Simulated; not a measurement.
# AlH3: field gradients as cell or settings change, part 3 of 3

More tests of how the quadrupolar parameters of AlH3 respond to changes of cell, atoms or settings. The cell is an entry of the Crystallography Open Database (COD). Its positions were relaxed in an earlier run. Planned: a check of total_charge with dispersion; atom 7 (H) moved by 0.15 Å; atom 21 (H) moved by 0.10 Å.

DFT, PBE, plane-wave PAW, default files, scalar-relativistic, as far as a step names no other. The steps go on from the part before.

## (4) Atom 21 (H) moved by 0.10 Å

File input.yaml:

```yaml
crystal:
  lattice:
    - [5.38062, 0.0, 0.0]
    - [0.0, 7.35553, 0.0]
    - [0.0, 0.0, 5.77509]
  atoms:
    - { symbol: Al, position: [0.0, 0.0, 0.5] }
    - { symbol: Al, position: [0.5, 0.5, 0.0] }
    - { symbol: Al, position: [0.7889083061, 0.0864860659, 0.0] }
    - { symbol: Al, position: [0.2110916939, 0.9135139341, 0.0] }
    - { symbol: Al, position: [0.2889083061, 0.4135139341, 0.5] }
    - { symbol: Al, position: [0.7110916939, 0.5864860659, 0.5] }
    - { symbol: H, position: [0.0, 0.5, 0.5] }
    - { symbol: H, position: [0.5, 0.0, 0.0] }
    - { symbol: H, position: [0.7965613289, 0.0861128075, 0.2987747659] }
    - { symbol: H, position: [0.2034386711, 0.9138871925, 0.2987747659] }
    - { symbol: H, position: [0.2965613289, 0.4138871925, 0.2012252341] }
    - { symbol: H, position: [0.7034386711, 0.5861128075, 0.2012252341] }
    - { symbol: H, position: [0.2034386711, 0.9138871925, 0.7012252341] }
    - { symbol: H, position: [0.7965613289, 0.0861128075, 0.7012252341] }
    - { symbol: H, position: [0.7034386711, 0.5861128075, 0.7987747659] }
    - { symbol: H, position: [0.2965613289, 0.4138871925, 0.7987747659] }
    - { symbol: H, position: [0.1009119588, 0.1393929536, 0.0] }
    - { symbol: H, position: [0.8990880412, 0.8606070464, 0.0] }
    - { symbol: H, position: [0.6009119588, 0.3606070464, 0.5] }
    - { symbol: H, position: [0.3990880412, 0.6393929536, 0.5] }
    - { symbol: H, position: [0.6787451005, 0.3024986582, 0.0173157475] }
    - { symbol: H, position: [0.3212548995, 0.6975013418, 0.0] }
    - { symbol: H, position: [0.1787451005, 0.1975013418, 0.5] }
    - { symbol: H, position: [0.8212548995, 0.8024986582, 0.5] }
kpoints:
  mp_grid: { grid: [4, 3, 4] }
scf:
  occupations: { method: fermi_dirac, width: 0.02 }
hamiltonian:
  xc: pbe
  pseudopotentials: { kind: paw }
output:
  forces: true
  stress: true
  populations: true
  efg:
    quadrupole_moments_barn: { Al: 0.1466, H: 0.00285783 }
    contact_densities: true
  write_density: true
  write_potential: true
  elf: true
  volumetric_format: npy
```

Started as:

```
> dft run input.yaml --threads 1 --pin off --max-ram 3072MiB --backend cpu --events-out ev --progress --plain --runs-dir out
```

The log of the run:

```text
Warning: RAYON_NUM_THREADS=1 ignored (pool sized by the plan → 1); use --threads N
Engine: dft, aarch64-unknown-linux-gnu
Pseudopotentials: kind: paw
Pseudopotential: Al, paw, valence charge 3, recommended cutoff 420 eV (normal), Al.paw
Pseudopotential: H, paw, valence charge 1, recommended cutoff 420 eV (normal), H.paw
Functional definition: PBE
  parameter kappa = 0.804
  parameter beta = 0.06672455060314922
  exchange = pbe_x(kappa = kappa, mu = beta*pi^2/3)
  correlation = pbe_c(beta = beta)
Crystal: 24 atoms, lattice volume = 228.563 Å³
Basis set: ecut = 420 eV, 4455 PW (Γ), exchange–correlation on 72×100×80 points (8 copies of the dense FFT grid, shifted against one another)
Bands: 42, of which v1, the nominal top of the filled ones, is band 18 counted from 1 (17 counted from 0)
Symmetry: 1 space group operations
Space group: P1 (ITA 1), of the structure as read, at distance tolerance 6.1e-5 Å
k-points: 26 of 48 (time reversal used)
Non-local potential: Al, projectors of the file, l = 0: 2, l = 1: 2, l = 2: 1
Non-local potential: H, projectors of the file, l = 0: 2, l = 1: 1
PAW form: soft (Blöchl's): semilocal exchange-correlation on the pseudo side does not see the compensation charge
PAW one-centre angular grid: Al, 110 points (default); XC on 64 Gauss nodes
PAW one-centre angular grid: H, 110 points (default); XC on 64 Gauss nodes
Initial density: superposition of atomic densities (neutral atoms: chi_scale 0, normalization atom), corrected by the library's trained network
Initial wavefunctions: pseudopotential atomic-orbital guess
Functional: x = pbe(κ = 0.804, μ = 0.2195149727645171), c = pbe(β = 0.06672455060314922)
SCF iter   1: F=—  HF=-3510.666189 eV  |F-HF|=—  |Δ(HF+E_count)|=         —  Δρ=3.07e-3  dr2=2.99e-2  ethr=1.77e-3  ⟨swp⟩=6.2  Hψ=5694  notcnv=0  defer=227
preconditioner: auto → Resta (q_TF=auto, 2.005 Å⁻¹)  ε∞=2.8  [insulator: Δε(μ)=3.265 eV  Ē_g=11.107 eV  σ=0.020 eV  W_gap=1.00  n_scr=28 (ndim 8)  ℏωp=14.7 eV  f_vac=0.005  D(μ)=0.00/eV (n_scr^D=0)  ε∞_Penn≈2.8]
SCF iter   2: F=—  HF=-3510.660050 eV  |F-HF|=—  |Δ(HF+E_count)|=   6.14e-3  Δρ=1.36e-3  dr2=6.14e-3  ethr=8.30e-5  ⟨swp⟩=2.0  Hψ=1494  notcnv=0  defer=448
SCF iter   3: F=—  HF=-3510.659244 eV  |F-HF|=—  |Δ(HF+E_count)|=   8.06e-4  Δρ=2.62e-4  dr2=1.45e-4  ethr=1.71e-5  ⟨swp⟩=2.4  Hψ=1234  notcnv=0  defer=448
SCF iter   4: F=—  HF=-3510.659337 eV  |F-HF|=—  |Δ(HF+E_count)|=   9.28e-5  Δρ=5.07e-5  dr2=7.65e-6  ethr=4.02e-7  ⟨swp⟩=2.8  Hψ=1147  notcnv=0  defer=448
SCF iter   5: F=—  HF=-3510.659478 eV  |F-HF|=—  |Δ(HF+E_count)|=   1.41e-4  Δρ=1.13e-5  dr2=3.93e-7  ethr=2.12e-8  ⟨swp⟩=2.0  Hψ=1112  notcnv=0  defer=448
SCF iter   6: F=-3510.659479 eV  HF=-3510.659479 eV  |F-HF|=2.76e-8  |Δ(HF+E_count)|=   6.27e-7  Δρ=2.39e-6  dr2=2.11e-8  ethr=2.78e-10  ⟨swp⟩=17.7  Hψ=9195  notcnv=0
SCF 1 converged in 6 iterations: F = -3510.659479 eV  dr2 = 2.11e-8
SCF converged after 6 iterations
Free energy (F): -3510.659479 eV
Harris-Foulkes:  -3510.659479 eV  (|F-HF|=2.76e-8)
Internal energy: -3510.659479 eV  (E = F + TS)
E sigma→0 (E₀):  -3510.659479 eV
Fermi energy:    2.238277 eV
--- Per-component energies (eV) ---
  E_band       = -104.062673
  E_kinetic    = 398.800425
  E_local      = -387.445111  (includes V_loc(G=0)·N_el)
  E_nonlocal   = 85.540126
  E_hartree    = 110.321458
  E_xc         = -404.084334
  E_vxc        = -387.570602  (∫ρ·V_xc dr)
  E_paw        = -2813.796914  (= ΣΔE_a)
  E_vpaw       = -34.006100  (= ΣTr[D̂ρ^β])
  E_aug_tail   = -0.023474  (compensation charges beyond the density's cutoff)
  E_ewald      = -499.971655
  E_smearing   = -0.000000  (= −TS)
  E_closure    = 0.000000  (closes the sum)
  Σ components = -3510.659479   (vs F -3510.659479, Δ=0.00e0)
--- Forces (eV/Å), atoms counted from 1 ---
  atom   1  Al    -0.00031441    -0.00044574    -0.03988414
  atom   2  Al     0.00709467    -0.01055204     0.04304212
  atom   3  Al    -0.00333276     0.00690143     0.03462893
  atom   4  Al    -0.00282849     0.00888901     0.00973836
  atom   5  Al     0.00167118     0.00942349    -0.03067515
  atom   6  Al    -0.00204367    -0.00835409    -0.03028072
  atom   7  H     -0.00005313    -0.00004652     0.00458462
  atom   8  H      0.00053686     0.00088020    -0.00636468
  atom   9  H      0.03051263    -0.03991444     0.04860896
  atom  10  H      0.00012467    -0.00095043     0.00637046
  atom  11  H     -0.01519414     0.01539808     0.00842528
  atom  12  H     -0.00460795     0.02545974     0.01154125
  atom  13  H     -0.00988174     0.00794314    -0.00792206
  atom  14  H     -0.01881522     0.03043061     0.03194338
  atom  15  H     -0.00533270    -0.03146319     0.02673907
  atom  16  H      0.02449332    -0.00791837     0.02325980
  atom  17  H      0.00459271    -0.00578424    -0.00271672
  atom  18  H     -0.00503911     0.00620261    -0.00539620
  atom  19  H      0.00518033     0.00626458     0.00197635
  atom  20  H     -0.00532796    -0.00592541     0.01866161
  atom  21  H     -0.01360498     0.01359395    -0.15357954
  atom  22  H      0.01224643    -0.01979239    -0.00604349
  atom  23  H     -0.01203320    -0.01952685     0.00426028
  atom  24  H      0.01195731     0.01928700     0.00907995
  max |Σ_I F_I| component: 2.27e-6 eV/Å
--- Stress (GPa, compression-positive) ---
        1.531450       0.010497      -0.036592
        0.010498       1.272501       0.025214
       -0.036591       0.025214       0.839734
  P = ⅓ Tr σ = 1.2146 GPa (12.146 kbar)
--- PAW observables at the nuclei: V_zz in 10²¹ V/m², potentials from the cell's mean, atoms counted from 1 ---
  atom   1  Al V_zz =    +0.950042   η = 0.1387   by run symmetry: allowed   C_q = +3.3677 MHz
            electrostatic potential = -1222.441943 V   contact ρ = 10081.632893 e/Å³
  atom   2  Al V_zz =    +0.967294   η = 0.0847   by run symmetry: allowed   C_q = +3.4288 MHz
            electrostatic potential = -1222.438161 V   contact ρ = 10081.629933 e/Å³
  atom   3  Al V_zz =    -0.756555   η = 0.7468   by run symmetry: allowed   C_q = -2.6818 MHz
            electrostatic potential = -1222.734811 V   contact ρ = 10081.340816 e/Å³
  atom   4  Al V_zz =    -0.752072   η = 0.7002   by run symmetry: allowed   C_q = -2.6659 MHz
            electrostatic potential = -1222.737759 V   contact ρ = 10081.343461 e/Å³
  atom   5  Al V_zz =    -0.752430   η = 0.7031   by run symmetry: allowed   C_q = -2.6672 MHz
            electrostatic potential = -1222.737956 V   contact ρ = 10081.344238 e/Å³
  atom   6  Al V_zz =    -0.753244   η = 0.7037   by run symmetry: allowed   C_q = -2.6701 MHz
            electrostatic potential = -1222.737940 V   contact ρ = 10081.344331 e/Å³
  atom   7  H  V_zz =    +1.704086   η = 0.0025   by run symmetry: allowed   C_q = +0.1178 MHz
            electrostatic potential = -38.116519 V   contact ρ = 3.214070 e/Å³
  atom   8  H  V_zz =    +1.703996   η = 0.0023   by run symmetry: allowed   C_q = +0.1177 MHz
            electrostatic potential = -38.115829 V   contact ρ = 3.214008 e/Å³
  atom   9  H  V_zz =    +1.168135   η = 0.2338   by run symmetry: allowed   C_q = +0.0807 MHz
            electrostatic potential = -38.013604 V   contact ρ = 3.093228 e/Å³
  atom  10  H  V_zz =    +1.168935   η = 0.2343   by run symmetry: allowed   C_q = +0.0808 MHz
            electrostatic potential = -37.997943 V   contact ρ = 3.093978 e/Å³
  atom  11  H  V_zz =    +1.168724   η = 0.2356   by run symmetry: allowed   C_q = +0.0808 MHz
            electrostatic potential = -38.010638 V   contact ρ = 3.094177 e/Å³
  atom  12  H  V_zz =    +1.168527   η = 0.2355   by run symmetry: allowed   C_q = +0.0807 MHz
            electrostatic potential = -38.010511 V   contact ρ = 3.094163 e/Å³
  atom  13  H  V_zz =    +1.169167   η = 0.2339   by run symmetry: allowed   C_q = +0.0808 MHz
            electrostatic potential = -37.983884 V   contact ρ = 3.093157 e/Å³
  atom  14  H  V_zz =    +1.169479   η = 0.2344   by run symmetry: allowed   C_q = +0.0808 MHz
            electrostatic potential = -37.966604 V   contact ρ = 3.093484 e/Å³
  atom  15  H  V_zz =    +1.169062   η = 0.2331   by run symmetry: allowed   C_q = +0.0808 MHz
            electrostatic potential = -37.969335 V   contact ρ = 3.092776 e/Å³
  atom  16  H  V_zz =    +1.168819   η = 0.2334   by run symmetry: allowed   C_q = +0.0808 MHz
            electrostatic potential = -37.969642 V   contact ρ = 3.092789 e/Å³
  atom  17  H  V_zz =    -0.606432   η = 0.7989   by run symmetry: allowed   C_q = -0.0419 MHz
            electrostatic potential = -38.067165 V   contact ρ = 3.028879 e/Å³
  atom  18  H  V_zz =    -0.606642   η = 0.7982   by run symmetry: allowed   C_q = -0.0419 MHz
            electrostatic potential = -38.067644 V   contact ρ = 3.028912 e/Å³
  atom  19  H  V_zz =    -0.605611   η = 0.7998   by run symmetry: allowed   C_q = -0.0418 MHz
            electrostatic potential = -38.067121 V   contact ρ = 3.028871 e/Å³
  atom  20  H  V_zz =    -0.606817   η = 0.7987   by run symmetry: allowed   C_q = -0.0419 MHz
            electrostatic potential = -38.067490 V   contact ρ = 3.028917 e/Å³
  atom  21  H  V_zz =    +1.454806   η = 0.0224   by run symmetry: allowed   C_q = +0.1005 MHz
            electrostatic potential = -38.118791 V   contact ρ = 3.124117 e/Å³
  atom  22  H  V_zz =    +1.475998   η = 0.0213   by run symmetry: allowed   C_q = +0.1020 MHz
            electrostatic potential = -38.125422 V   contact ρ = 3.131842 e/Å³
  atom  23  H  V_zz =    +1.476197   η = 0.0216   by run symmetry: allowed   C_q = +0.1020 MHz
            electrostatic potential = -38.125355 V   contact ρ = 3.131822 e/Å³
  atom  24  H  V_zz =    +1.475814   η = 0.0210   by run symmetry: allowed   C_q = +0.1020 MHz
            electrostatic potential = -38.125636 V   contact ρ = 3.131813 e/Å³
--- Band table (eV; the first three rows and the last of 26) ---
  k-point 0: bands = ["-8.1565", "-6.9287", "-4.7828", "-4.6639", "-4.1577", "-3.5536", "-3.1914", "-2.9336", "-2.6776", "-2.5558", "-2.1809", "-1.9368", "-1.1139", "-1.0883", "-1.0413", "-0.9916", "-0.7110", "0.1119", "4.2324", "4.2507", "4.8620", "5.9476", "5.9615", "6.1553", "6.3745", "6.5571", "7.2740", "8.3644", "8.3836", "8.4403", "8.5073", "8.5965", "8.6546", "10.0146", "10.1470", "10.3245", "10.5206", "10.6899", "11.2039", "11.2219", "11.2406", "11.3839"]
  k-point 1: bands = ["-7.9208", "-6.8168", "-5.6761", "-4.5437", "-4.4722", "-4.0202", "-2.9728", "-2.6034", "-2.5299", "-2.2706", "-1.9309", "-1.6304", "-1.5692", "-1.1207", "-0.9829", "-0.8224", "-0.3672", "0.0564", "4.4139", "4.6737", "4.7752", "5.1417", "5.7092", "6.7008", "6.8777", "7.2758", "7.3216", "7.7925", "7.8657", "8.0374", "8.6040", "8.8497", "8.8728", "9.1990", "9.4222", "9.7446", "10.1267", "10.4566", "10.7091", "10.7452", "11.2316", "11.2993"]
  k-point 2: bands = ["-7.2731", "-7.2641", "-5.6419", "-5.6315", "-4.0409", "-4.0269", "-2.8224", "-2.8175", "-2.7484", "-2.7374", "-1.3922", "-1.3892", "-1.0450", "-1.0319", "-0.5335", "-0.5273", "-0.4428", "-0.3979", "4.3005", "4.3136", "5.6982", "5.7022", "5.8855", "5.8903", "6.9101", "6.9210", "7.2599", "7.2909", "7.9385", "7.9952", "8.5500", "8.6402", "8.9797", "9.0353", "9.7428", "9.7454", "9.8098", "9.8220", "10.3602", "10.3723", "12.0482", "12.0829"]
  k-point 25: bands = ["-7.0109", "-7.0085", "-5.4515", "-5.4410", "-4.8865", "-4.8730", "-2.9897", "-2.9650", "-2.4000", "-2.3699", "-1.9103", "-1.8856", "-1.2174", "-1.1877", "-0.4085", "-0.3890", "0.2235", "0.2329", "4.6765", "4.6987", "5.8972", "5.9131", "6.1489", "6.1588", "6.9090", "6.9256", "7.3001", "7.3112", "8.0927", "8.1510", "8.2693", "8.2991", "8.8866", "8.9079", "9.5737", "9.6150", "10.3378", "10.3534", "11.0585", "11.1072", "11.3654", "11.3831"]
--- Löwdin populations: 24 sites ---
  site symbol       q [e]
     0     Al      2.2372
     1     Al      2.2380
     2     Al      2.2825
     3     Al      2.2815
     4     Al      2.2815
     5     Al      2.2815
     6      H      1.2674
     7      H      1.2674
     8      H      1.2139
     9      H      1.2151
    10      H      1.2147
    11      H      1.2147
    12      H      1.2145
    13      H      1.2155
    14      H      1.2148
    15      H      1.2148
    16      H      1.1796
    17      H      1.1797
    18      H      1.1797
    19      H      1.1796
    20      H      1.2494
    21      H      1.2512
    22      H      1.2512
    23      H      1.2511
  spilling = 0.011762 (of n_electrons = 36.000000)
```

It took 35 s on 1 thread of an Arm CPU, shared host; peak memory 0.47 GiB.

At the end: gap on the mesh 3.26 eV, largest force 0.155 eV/Å, pressure 1.2 GPa.

What changed since step 1 (V_zz in 10²¹ V/m²):

```
site          atoms  V_zz, PBE relaxed  V_zz, moved  η, PBE relaxed  η, moved
 Al1              1               0.95         0.95            0.06      0.14
 Al1              2               0.95         0.97            0.06      0.08
 Al3              3              -0.75        -0.76            0.70      0.75
 Al3        4, 5, 6              -0.75        -0.75            0.70      0.70
  H7           7, 8               1.70         1.70            0.00      0.00
  H9      9, 11, 12               1.17         1.17            0.23      0.23
  H9             10               1.17         1.17            0.23      0.23
  H9             13               1.17         1.17            0.23      0.23
  H9     14, 15, 16               1.17         1.17            0.23      0.23
 H17  17, 18, 19, …              -0.61        -0.61            0.80      0.80
 H21             21               1.48         1.45            0.02      0.02
 H21     22, 23, 24               1.48         1.48            0.02      0.02
```

The sizes of the gradients above 0.15 moved by 0.1 % in the median, 2.0 % at the site that moves most (small gradients counted from 0.15; Al1, 0.95 to 0.97).

## (5) Spectra that follow from step 4

These are for the changed cell of step 4 (atom 21 (H) moved by 0.10 Å, ions not relaxed; gap on the mesh 3.26 eV, largest force 0.155 eV/Å, pressure 1.2 GPa).

²⁷Al (I = 5/2, Q = 146.6 mb) at 7.05 T, Larmor frequency 78.3 MHz. Second-order quadrupolar shifts of the central transition; chemical shifts are not computed, so all sites share one zero.

```
site  count  C_Q (MHz)     η  ν_Q (MHz)  δ_QIS (ppm)
 Al1      1       3.37  0.14      0.505        -11.2
 Al2      1       3.43  0.08      0.514        -11.5
 Al3      1      -2.68  0.75      0.402         -8.4
 Al4      3      -2.67  0.70      0.400         -8.1
```

²⁷Al central transition, under fast magic-angle spinning:

kHz, intensity and a bar:
```
     -2.3          0 
     -2.1          2 #
     -1.9          3 #
     -1.8          3 #
     -1.6          4 #
     -1.4         31 #########
     -1.2         44 #############
     -1.0         45 ##############
     -0.8         75 #######################
     -0.7        100 ##############################
     -0.5         93 ############################
     -0.3         65 ####################
     -0.1         32 #########
      0.1          2 #
```

## (6) Outcome

This closing draws on all 3 parts.

| quantity | value |
| --- | --- |
| state (step 1) | gap on the mesh 3.27 eV, largest force 0.023 eV/Å, pressure 1.2 GPa |
| V_zz by site, step 1 (10²¹ V/m²) | Al1 0.95, Al3 -0.75, H7 1.70, H9 1.17, H17 -0.61, H21 1.48 |
| largest C_Q in size, step 1 | 3.36 MHz, ²⁷Al at Al1 |
| step 2 (total_charge = 1, hamiltonian.dispersion = d4) against step 1 | 1.8 % in the median, 22 % at the site that moves most (small gradients counted from 0.15; Al3, -0.75 to -0.59) |
| step 3 (atom 7 (H) moved by 0.15 Å) against step 1 | 0.1 % in the median, 73 % at the site that moves most (small gradients counted from 0.15; Al3, -0.75 to -1.31) |
| step 4 (atom 21 (H) moved by 0.10 Å) against step 1 | 0.1 % in the median, 2.0 % at the site that moves most (small gradients counted from 0.15; Al1, 0.95 to 0.97) |

In words: The largest gradient sits at H7 (2 Al at 1.68 Å, angle 180°). Against step 1, step 3 (atom 7 (H) moved by 0.15 Å) moves the gradients by up to 73 % at the worst site (0.1 % in the median). Against step 1, step 4 (atom 21 (H) moved by 0.10 Å) moves the gradients by up to 2.0 % at the worst site (0.1 % in the median). For step 4: at 7.05 T the ²⁷Al line of the largest coupling listed spans about 2 kHz under magic-angle spinning and 5 kHz static, from the quadrupolar part alone (no shift anisotropy).

The gaps are Kohn-Sham values of a semilocal functional, not quasiparticle or optical gaps. Such gaps usually fall short of the measured ones.
